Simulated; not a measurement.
Sn2S3 (Pnma) from a database of computed structures: a field-response calculation (clamped ions) (r2SCAN). The cell was relaxed beforehand with r2SCAN+rVV10.

input.yaml:
```yaml
crystal:
  lattice:
    - [8.9698202077, 0.0, 0.0]
    - [0.0, 3.7597321337, 0.0]
    - [0.0, 0.0, 14.078911037]
  atoms:
    - { symbol: Sn, position: [0.3369603431, 0.75, 0.5516820182] }
    - { symbol: Sn, position: [0.6630396569, 0.25, 0.4483179818] }
    - { symbol: Sn, position: [0.8369603431, 0.75, 0.9483179818] }
    - { symbol: Sn, position: [0.1630396569, 0.25, 0.0516820182] }
    - { symbol: Sn, position: [0.9789385146, 0.75, 0.3317989101] }
    - { symbol: Sn, position: [0.0210614854, 0.25, 0.6682010899] }
    - { symbol: Sn, position: [0.4789385146, 0.75, 0.1682010899] }
    - { symbol: Sn, position: [0.5210614854, 0.25, 0.8317989101] }
    - { symbol: S, position: [0.4801194585, 0.75, 0.3934512107] }
    - { symbol: S, position: [0.5198805415, 0.25, 0.6065487893] }
    - { symbol: S, position: [0.9801194585, 0.75, 0.1065487893] }
    - { symbol: S, position: [0.0198805415, 0.25, 0.8934512107] }
    - { symbol: S, position: [0.8367624327, 0.75, 0.5040661784] }
    - { symbol: S, position: [0.1632375673, 0.25, 0.4959338216] }
    - { symbol: S, position: [0.3367624327, 0.75, 0.9959338216] }
    - { symbol: S, position: [0.6632375673, 0.25, 0.0040661784] }
    - { symbol: S, position: [0.215415782, 0.75, 0.7121972515] }
    - { symbol: S, position: [0.784584218, 0.25, 0.2878027485] }
    - { symbol: S, position: [0.715415782, 0.75, 0.7878027485] }
    - { symbol: S, position: [0.284584218, 0.25, 0.2121972515] }
kpoints:
  mp_grid: { grid: [2, 6, 2] }
hamiltonian:
  xc: r2scan
scf:
  occupations: { method: fixed }
dielectric: {}
```

Wall time 2.9 min on 1 × NVIDIA H100 80GB HBM3 with 2 threads of AMD EPYC 7R13 Processor (Zen 3), with other jobs on the host, load about 1.6 per core; peak host memory 11 GiB.

Q: What does the program print?

A: Output, abridged:
```
Pseudopotential: Sn, paw, valence charge 14, recommended cutoff 500 eV (meta_gga)
Pseudopotential: S, paw, valence charge 6, recommended cutoff 500 eV (meta_gga)
Functional definition: r2SCAN
Crystal: 20 atoms, lattice volume = 474.799 Å³
Basis set: ecut = 500 eV, 12043 PW (Γ)
Bands: 112, of which v1, the nominal top of the filled ones, is band 92 counted from 1 (91 counted from 0)
Symmetry: 8 space group operations
k-points: 16 of 24 (irreducible under 1 space group operation, time reversal used)
Free energy (F): -59188.669433 eV
Fermi energy:    7.280196 eV
--- Per-component energies (eV) ---
  E_band       = -1035.907472
  E_kinetic    = 2766.895908
  E_local      = -10650.595546
  E_nonlocal   = 84.508934
  E_hartree    = 5805.186068
  E_xc         = -4092.801238
  E_vxc        = -1959.753027
  E_paw        = -40601.713296
  E_vpaw       = -2991.406553
  E_vtau       = 104.070573
  E_ewald      = -12504.715629
  E_core_change = 4.565358
--- Dielectric response (ions clamped): 3 representative field directions + reference, inside a basis on a mesh of 288 k-points ---
  ε∞ (high-frequency dielectric tensor):
        8.519914     0.000000     0.000000
        0.000000     8.896668     0.000000
        0.000000     0.000000     8.484345
  Born effective charges Z* (e; rows j = field, columns β = displacement):
    site 0:
         4.58383    0.00000   -0.80952
         0.00000    5.15535    0.00000
        -0.92039    0.00000    2.75407
    site 1:
         4.58383    0.00000   -0.80952
         0.00000    5.15535    0.00000
        -0.92039    0.00000    2.75407
    site 2:
         4.58383    0.00000    0.80952
         0.00000    5.15535    0.00000
         0.92039    0.00000    2.75407
    site 3:
         4.58383    0.00000    0.80952
         0.00000    5.15535    0.00000
         0.92039    0.00000    2.75407
    site 4:
         2.60401    0.00000   -0.21571
         0.00000    3.18772    0.00000
        -0.59128    0.00000    3.26888
    site 5:
         2.60401    0.00000   -0.21571
         0.00000    3.18772    0.00000
        -0.59128    0.00000    3.26888
    site 6:
         2.60401    0.00000    0.21571
         0.00000    3.18772    0.00000
         0.59128    0.00000    3.26888
    site 7:
         2.60401    0.00000    0.21571
         0.00000    3.18772    0.00000
         0.59128    0.00000    3.26888
    site 8:
        -2.22986    0.00000    0.28788
         0.00000   -2.46262    0.00000
         0.52019    0.00000   -2.31600
    site 9:
        -2.22986    0.00000    0.28788
         0.00000   -2.46262    0.00000
         0.52019    0.00000   -2.31600
    site 10:
        -2.22986    0.00000   -0.28788
         0.00000   -2.46262    0.00000
        -0.52019    0.00000   -2.31600
    site 11:
        -2.22986    0.00000   -0.28788
         0.00000   -2.46262    0.00000
        -0.52019    0.00000   -2.31600
    site 12:
        -2.45101    0.00000    0.08645
         0.00000   -2.82937    0.00000
         0.59750    0.00000   -2.30446
    site 13:
        -2.45101    0.00000    0.08645
         0.00000   -2.82937    0.00000
         0.59750    0.00000   -2.30446
    site 14:
        -2.45101    0.00000   -0.08645
         0.00000   -2.82937    0.00000
        -0.59750    0.00000   -2.30446
    site 15:
        -2.45101    0.00000   -0.08645
         0.00000   -2.82937    0.00000
        -0.59750    0.00000   -2.30446
    site 16:
        -2.50696    0.00000   -0.05498
         0.00000   -3.05109    0.00000
         0.05557    0.00000   -1.40249
    site 17:
        -2.50696    0.00000   -0.05498
         0.00000   -3.05109    0.00000
         0.05557    0.00000   -1.40249
    site 18:
        -2.50696    0.00000    0.05498
         0.00000   -3.05109    0.00000
        -0.05557    0.00000   -1.40249
    site 19:
        -2.50696    0.00000    0.05498
         0.00000   -3.05109    0.00000
        -0.05557    0.00000   -1.40249
  ε∞ is read to err by 7.4e-2, Z* by 1.0e-1 e
```
Iteration counts and the last digits belong to this one run.

ε∞: 8.52, 8.90 and 8.48 along x, y and z. Born charges, averaged over directions: Sn +3.02 to +4.16, S -2.53 to -2.32 e. The program notes that the ground state's band table doesn't vouch for all the bands that the response reads.

No spin polarisation and no zero-point or thermal motion.
